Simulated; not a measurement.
## Calculated 115In NMR of the central transition for InSbO4

Cell: a Materials Project structure (computed, not necessarily an observed phase), atoms as given.

Space group P2_1/c (No. 14); a = 7.5220, b = 5.2446, c = 7.4333 Å, β = 100.84°.

| site | Wyckoff | site symmetry | x | y | z |
| --- | --- | --- | --- | --- | --- |
| In | 4e | 1 | 0.8417 | 0.7418 | 0.6413 |
| Sb | 4e | 1 | 0.6686 | 0.2473 | 0.8141 |
| O9 | 4e | 1 | 0.8072 | 0.5540 | 0.8962 |
| O13 | 4e | 1 | 0.8995 | 0.0686 | 0.8142 |
| O17 | 4e | 1 | 0.6775 | 0.3954 | 0.5635 |
| O21 | 4e | 1 | 0.4334 | 0.4217 | 0.8062 |

One atom of each set is listed.

Computed with an electronic-structure code: DFT, r2SCAN, plane waves and PAW, scalar-relativistic, 500 eV cutoff, Γ-centred 4×5×4 k-points, Fermi–Dirac smearing 0.02 eV.

115In has I = 9/2 and Q = 772.0 mb (Pyykkö 2018); at 11.7 T its Larmor frequency is ν₀ = 109.8 MHz (from the bare nuclear moment; shielding lowers the observed one by a per cent or two). Only the quadrupole interaction is simulated: positions count from each site's isotropic chemical shift, and shift anisotropy, dipolar and J coupling are left out.

**Question.** What does the 115In spectrum (static powder) show for each site?

**Answer.** 

| site | first shell | C_Q (MHz) | η | P_Q (MHz) | δ_QIS (ppm) | breadth (kHz) |
| --- | --- | --- | --- | --- | --- | --- |
| In | 6 O at 2.09–2.37 Å | -127 | 0.63 | 135 | -2096 | 1661 |

δ_QIS = −(ν_Q²/30ν₀²)[I(I+1) − 3/4](1 + η²/3) × 10⁶ ppm with ν_Q = 3|C_Q|/[2I(2I−1)]; it falls as 1/B₀² in ppm, and the breadth as 1/B₀ in kHz.

Without spin–orbit coupling (the program notes it for In) the gradients can shift by some per cent, and by up to a factor of two, as the program warns.

Timing: the run behind this (24 atoms in its input) took 1.8 min of wall time on 2 threads of Arm Neoverse V1, with a peak memory of 2 GiB. Command: `dft run input.yaml --threads 2 --pin off --max-ram 5120MiB --backend cpu --events-out ev --progress --plain --runs-dir out`. The host was shared, so the time is rough. The program was a development build.
